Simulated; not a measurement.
CdCl₂ (started from an entry of an open crystallographic database) was relaxed with 3 functionals, cell and atoms free, the symmetry of the start kept (meshes: PBE-D3(BJ) 8×8×8, r2SCAN+rVV10 8×8×8, PBE-D4 8×8×8). Spin-unpolarised throughout; all numbers are computed.

The PBE-D3(BJ) result:
```cif
data_structure
_symmetry_space_group_name_H-M 'R-3m:H'
_symmetry_Int_Tables_number 166
_cell_length_a 3.8584
_cell_length_b 3.8584
_cell_length_c 17.5360
_cell_angle_alpha 90.000
_cell_angle_beta 90.000
_cell_angle_gamma 120.000
_cell_volume 226.08
loop_
_atom_site_label
_atom_site_type_symbol
_atom_site_symmetry_multiplicity
_atom_site_Wyckoff_symbol
_atom_site_fract_x
_atom_site_fract_y
_atom_site_fract_z
_atom_site_occupancy
Cd1 Cd 3 a 0.00000 0.00000 0.00000 1
Cl1 Cl 6 c 0.00000 0.00000 0.25124 1
```

It is trigonal, R-3m (No. 166); a = 3.858 Å, c = 17.536 Å in the conventional setting, 25.12 Å³ an atom. Cd is surrounded by 6 Cl at 2.65 Å; Cl is surrounded by 3 Cd at 2.65 Å.

Problem. What lattice does PBE-D4 give?

Solution. a = 3.858 Å, c = 17.625 Å; the volume differs by +0.5 % from PBE-D3(BJ)'s. Cd has 6 Cl at 2.65 Å; Cl has 3 Cd at 2.65 Å.

Problem. What lattice does r2SCAN+rVV10 give?

Solution. a = 3.833 Å, c = 17.462 Å; the volume differs by -1.7 % from PBE-D3(BJ)'s. Cd has 6 Cl at 2.64 Å; Cl has 3 Cd at 2.64 Å.

Wall times with 3 atoms in the input: PBE band structure, 3.8 s; PBE-D4 relaxation, 12 s; PBE-D3(BJ) relaxation, 12 s; r2SCAN+rVV10 relaxation, 55 s. They ran on 2 threads of Intel Xeon Platinum 8488C (Sapphire Rapids). Each time covers all that its run computed. The hosts were shared, so the times are rough. The program was a development build.
